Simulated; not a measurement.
NaCoO2: pressure against volume

NaCoO2, R-3m, a = 2.927 Å, c = 15.595 Å. The structure is a Materials Project entry; whether it is the stable form wasn't checked. The program: PBE, PAW, 420 eV, Γ-centred 12×12×12 mesh on 4 atoms, Gaussian smearing 0.02 eV; no spin polarisation. Shape and atoms are relaxed at each volume; pressure is positive in compression.

| V (Å³/atom) | P (GPa) |
| --- | --- |
| 8.486 | ? |
| 8.775 | 15.98 |
| 9.064 | 9.76 |
| 9.353 | 4.49 |
| 9.643 | 0.03 |
| 9.932 | -3.74 |
| 10.221 | -6.93 |
| 10.607 | -10.42 |

Problem. Take V0 = 9.643 Å³/atom, count pressures from its P0 = 0.03 GPa, fit the third-order Birch–Murnaghan form to the other rows, and predict the missing pressure.

Solution. With the Eulerian strain f = ½[(V0/V)^(2/3) − 1] and y = (P − P0)/[3f(1 + 2f)^(5/2)], the form is the line y = B0 + 1.5 B0 (B0′ − 4) f. Rows (f, y): 0.03245, 140.0; 0.02107, 138.8; 0.01028, 137.4; -0.00975, 135.4; -0.01903, 134.3; -0.03077, 132.7. Means f = 0.0007083, y = 136.43; Σ(Δf)² = 0.003004, ΣΔfΔy = 0.3411; the slope is their ratio. y = 136.4 + 113.6 f GPa, so B0 = 136.4 GPa and B0′ = 4 + 2 × (113.6)/(3 × 136.4) = 4.56. At V = 8.486, f = 0.04447, y = 141.45 and P = 23.38 GPa. The run gave 23.37 GPa, so the fit is 0.01 GPa too high, within twice the rms miss on the fitted rows (0.008 GPa).

Cost: 8 runs of about 4.7 core-minutes in all, on Arm Neoverse V2 (shared hosts).